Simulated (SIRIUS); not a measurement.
The system is CuO.

```xyz
2
Lattice="0.0000 2.1166 2.1166 2.1166 0.0000 2.1166 2.1166 2.1166 0.0000" Properties=species:S:1:pos:R:3 pbc="T T T"
Cu    1.9814    1.9843    0.1219
O     2.2518    2.2488    1.9946
```

The cell comes from a database or a generator and needn't be the stable form of this composition.

The cell isn't the ideal one: atom 2 moved 0.45 Å.

```yaml
Program: SIRIUS 7.12.0
Task: relaxation of cell and atoms
Functional: PBE
Dispersion: D3
Potentials_or_basis: PseudoDojo 0.4.1 PBE standard (scalar relativistic)
Cutoff: 1254 eV
Density_cutoff: 5016 eV
k_mesh: 5 × 5 × 5
Occupations: fermi-dirac, width 0.05 eV
Spin: no spin polarisation
```

At the start: pressure 14.4 GPa; volume 9.48 Å³/atom.

Problem. How do energy, volume and symmetry change on relaxing?

Solution. Over 14 steps the energy falls by 216.2 meV/atom and the volume is 9.28 Å³/atom (-2.1 %); space group Fm-3m (No. 225, to 0.05 Å).

The path:
```
step  energy change (eV)  largest force (eV/Å)  pressure (GPa)  volume (Å³)
   1              0.0000                0.9040           14.37        18.96
   2             -0.0516                0.8845            8.91        19.31
   3             -0.1873                0.8752           -8.35        20.58
   4             -0.2275                0.5688          -14.02        20.99
   5             -0.2833                0.3984          -14.65        20.77
   6             -0.3428                0.8836            0.16        18.85
   7             -0.4116                0.0453           -6.42        19.30
   8             -0.4243                0.0368           -3.05        18.90
   9             -0.4282                0.0283            0.46        18.53
  10             -0.4285                0.0243            0.36        18.54
  11             -0.4319                0.0551           -0.33        18.62
  12             -0.4321                0.0534           -0.13        18.60
  13             -0.4322                0.0367            0.10        18.57
  14             -0.4323                0.0146            0.14        18.57
```

Final structure:
```
CELL_PARAMETERS angstrom
-0.00012 2.10022 2.10241
2.10098 -0.00016 2.10245
2.10188 2.10112 -0.00105
ATOMIC_POSITIONS crystal
Cu 0.99992 0.99963 0.00006
O 0.50008 0.50037 0.49994
```

Caveat: the k mesh is coarse (spacing up to 0.51 Å⁻¹), so the values aren't converged; an odd number of electrons without spin polarisation forces a metal; a magnetic or distorted state may lie lower; the run has no spin polarisation; pairwise dispersion overbinds metals, which lowers pressure and volume.

Time and hardware: the PBE+D3 cell relaxation behind this (2 atoms in its input) took 3.8 min on 4 threads of Intel Xeon 6975P-C (Granite Rapids). The host was shared with other jobs.
